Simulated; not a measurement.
A 2-atom cell of BaO started from a crystallographic database at its r2SCAN geometry: many-body runs on a coarse mesh, with settings drawn wide and some wrong on purpose. No gap below is converged. No spin polarisation and no zero-point or thermal motion.

The first input:
```yaml
crystal:
  lattice:
    - [0.0, 2.7719428467, 2.7719428467]
    - [2.7719428467, 0.0, 2.7719428467]
    - [2.7719428467, 2.7719428467, 0.0]
  atoms:
    - { symbol: Ba, position: [0.0, 0.0, 0.0] }
    - { symbol: O, position: [0.5, 0.5, 0.5] }
kpoints:
  mp_grid: { grid: [4, 4, 4] }
hamiltonian:
  xc: lda
scf:
  occupations: { method: fixed }
gw:
  n_empty_bands: 150
  ecut_chi: 100
  qp_bands: [v1, c1]
  qp_kpoints: band_edges
  screening: { model: contour_deformation }
```

Task: How does it end?

Result: It runs. The LDA gap over the mesh, 1.91 eV, becomes 3.17 eV, with 158 bands summed and 113 plane waves in the screening.
```
--- G₀W₀: contour deformation, 6 samples at zero and on the imaginary axis and 1 off it, 64 q-points, 150 empty bands' worth ---
    ik  band        ε_KS         Σx   Σc(E_QP)       V_xc       Z   E_QP_lin       E_QP  E_QP is
     0     8      7.7012   -24.2897     4.4079   -19.3903  0.7219     7.2043     7.2097  root
     0     9     11.5023    -6.6520    -4.0278   -11.5287  0.8193    12.3628    12.3511  root
     3     8      7.7398   -24.2221     4.3257   -19.3936  0.7248     7.2314     7.2370  root
     3     9     11.0303    -5.3540    -4.1830   -10.3911  0.8179    11.8980    11.8843  root
     5     8      7.7377   -23.8828     4.1627   -19.1976  0.7297     7.2092     7.2153  root
     5     9     12.6895    -6.9441    -4.3452   -12.3079  0.7917    13.7254    13.7081  root
     6     8      8.1582   -24.8807     4.1472   -20.2449  0.7334     7.6648     7.6696  root
     6     9     10.0658    -5.2206    -3.9926    -9.9893  0.8224    10.8511    10.8418  root
     7     8      7.9372   -24.2980     4.1299   -19.6617  0.7321     7.4255     7.4309  root
     7     9     12.5817    -6.6646    -4.3626   -12.0230  0.7980    13.5993    13.5776  root
```
The points are ik 0 = (0, 0, 0) (Γ), ik 3 = (0, 1/4, 1/4), ik 5 = (0, 1/4, -1/4), ik 6 = (0, -1/2, -1/2), ik 7 = (1/4, -1/2, -1/4); band 8 is the last filled one.

Task: And with these blocks in place of the first input's?
```yaml
hamiltonian:
  xc: pbe
gw:
  n_empty_bands: 8
  ecut_chi: 80
  qp_bands: [v1, c1]
  qp_kpoints: band_edges
  screening: { model: contour_deformation }
```

Result: It runs. The PBE gap over the mesh, 2.05 eV, becomes 3.51 eV, with 16 bands summed and 65 plane waves in the screening.
```
--- G₀W₀: contour deformation, 5 samples at zero and on the imaginary axis and 1 off it, 64 q-points, 8 empty bands' worth ---
    ik  band        ε_KS         Σx   Σc(E_QP)       V_xc       Z   E_QP_lin       E_QP  E_QP is
     0     8      8.1125   -24.3570     5.1491   -19.2398  0.7098     8.1443     8.1444  root
     0     9     12.1385    -6.5163    -2.6815   -10.8462  0.8350    13.8499    13.7868  root
     3     8      8.1487   -24.2851     5.0759   -19.2335  0.7134     8.1730     8.1730  root
     3     9     11.5507    -5.4305    -2.9066    -9.9917  0.8280    13.2712    13.2052  root
     5     8      8.1469   -23.9569     4.9326   -19.0294  0.7191     8.1520     8.1520  root
     5     9     13.1981    -6.9719    -3.0555   -11.9002  0.8018    15.1846    15.0709  root ?
     6     8      8.5563   -24.9185     4.8984   -20.0626  0.7240     8.5988     8.5989  root
     6     9     10.6020    -5.2782    -2.7728    -9.5575  0.8316    12.1545    12.1085  root
     7     8      8.3414   -24.3589     4.8950   -19.4874  0.7222     8.3648     8.3648  root
     7     9     13.0870    -6.6885    -3.0552   -11.6084  0.8072    15.0659    14.9517  root ?
```
The points are ik 0 = (0, 0, 0) (Γ), ik 3 = (0, 1/4, 1/4), ik 5 = (0, 1/4, -1/4), ik 6 = (0, -1/2, -1/2), ik 7 = (1/4, -1/2, -1/4); band 8 is the last filled one.

Task: And with these blocks in place of the first input's?
```yaml
hamiltonian:
  xc: hse06
gw:
  n_empty_bands: 90
  ecut_chi: 60
  qp_bands: [v1, c1]
  qp_kpoints: band_edges
  screening: { model: contour_deformation }
```

Result: It runs. The HSE06 gap over the mesh, 3.32 eV, becomes 3.56 eV, with 98 bands summed and 59 plane waves in the screening.
```
--- G₀W₀: contour deformation, 6 samples at zero and on the imaginary axis and 1 off it, 64 q-points, 90 empty bands' worth ---
    ik  band        ε_KS         Σx   Σc(E_QP)       V_xc       Z   E_QP_lin       E_QP  E_QP is
     0     8      7.1194   -24.3883     4.1479   -20.3496  0.7719     7.2284     7.2286  root
     0     9     12.5258    -6.2907    -3.7306   -10.3133  0.8532    12.8184    12.8178  root
     3     8      7.1637   -24.3462     4.0761   -20.3670  0.7743     7.2606     7.2607  root
     3     9     11.9329    -5.2080    -3.7428    -9.3719  0.8516    12.3553    12.3539  root
     5     8      7.1759   -24.1284     3.9508   -20.2462  0.7780     7.2444     7.2445  root
     5     9     13.6775    -6.5222    -3.8203   -10.9205  0.8358    14.2590    14.2555  root
     6     8      7.6071   -24.9499     3.9146   -21.1567  0.7822     7.7284     7.7286  root
     6     9     10.9269    -5.0701    -3.6117    -9.0421  0.8549    11.2881    11.2871  root
     7     8      7.3837   -24.4890     3.9191   -20.6621  0.7804     7.4757     7.4758  root
     7     9     13.5578    -6.2999    -3.8415   -10.6995  0.8377    14.1198    14.1159  root
```
The points are ik 0 = (0, 0, 0) (Γ), ik 3 = (0, 1/4, 1/4), ik 5 = (0, 1/4, -1/4), ik 6 = (0, -1/2, -1/2), ik 7 = (1/4, -1/2, -1/4); band 8 is the last filled one.

Task: And with these blocks in place of the first input's?
```yaml
hamiltonian:
  xc: hse06
gw:
  n_empty_bands: 60
  ecut_chi: 80
  qp_bands: [v1, c1]
  qp_kpoints: band_edges
  screening: { model: contour_deformation }
```

Result: It runs. The HSE06 gap over the mesh, 3.32 eV, becomes 3.59 eV, with 68 bands summed and 65 plane waves in the screening.
```
--- G₀W₀: contour deformation, 6 samples at zero and on the imaginary axis and 1 off it, 64 q-points, 60 empty bands' worth ---
    ik  band        ε_KS         Σx   Σc(E_QP)       V_xc       Z   E_QP_lin       E_QP  E_QP is
     0     8      7.1194   -24.3883     4.2415   -20.3496  0.7696     7.3216     7.3221  root
     0     9     12.5258    -6.2907    -3.5825   -10.3133  0.8534    12.9674    12.9659  root
     3     8      7.1637   -24.3462     4.1698   -20.3670  0.7721     7.3539     7.3544  root
     3     9     11.9329    -5.2080    -3.6199    -9.3719  0.8524    12.4793    12.4769  root
     5     8      7.1759   -24.1284     4.0447   -20.2462  0.7759     7.3381     7.3384  root
     5     9     13.6775    -6.5222    -3.7029   -10.9205  0.8361    14.3779    14.3729  root
     6     8      7.6071   -24.9499     4.0066   -21.1567  0.7798     7.8200     7.8205  root
     6     9     10.9269    -5.0701    -3.4892    -9.0421  0.8556    11.4115    11.4097  root
     7     8      7.3837   -24.4890     4.0122   -20.6621  0.7781     7.5685     7.5689  root
     7     9     13.5578    -6.2999    -3.7233   -10.6995  0.8381    14.2395    14.2342  root
```
The points are ik 0 = (0, 0, 0) (Γ), ik 3 = (0, 1/4, 1/4), ik 5 = (0, 1/4, -1/4), ik 6 = (0, -1/2, -1/2), ik 7 = (1/4, -1/2, -1/4); band 8 is the last filled one.

Spin-orbit coupling is left out.

Time and hardware: 4 timed runs behind this (inputs of 2 atoms) needed 1.8 to 25 s of wall time each, on 4 threads of Arm Neoverse N1. Launch command: `dft run input.yaml --threads 4 --pin off --max-ram 3686MiB --backend cpu --events-out ev --progress --plain --runs-dir out`. The hosts were shared with other jobs. The program was a development build.
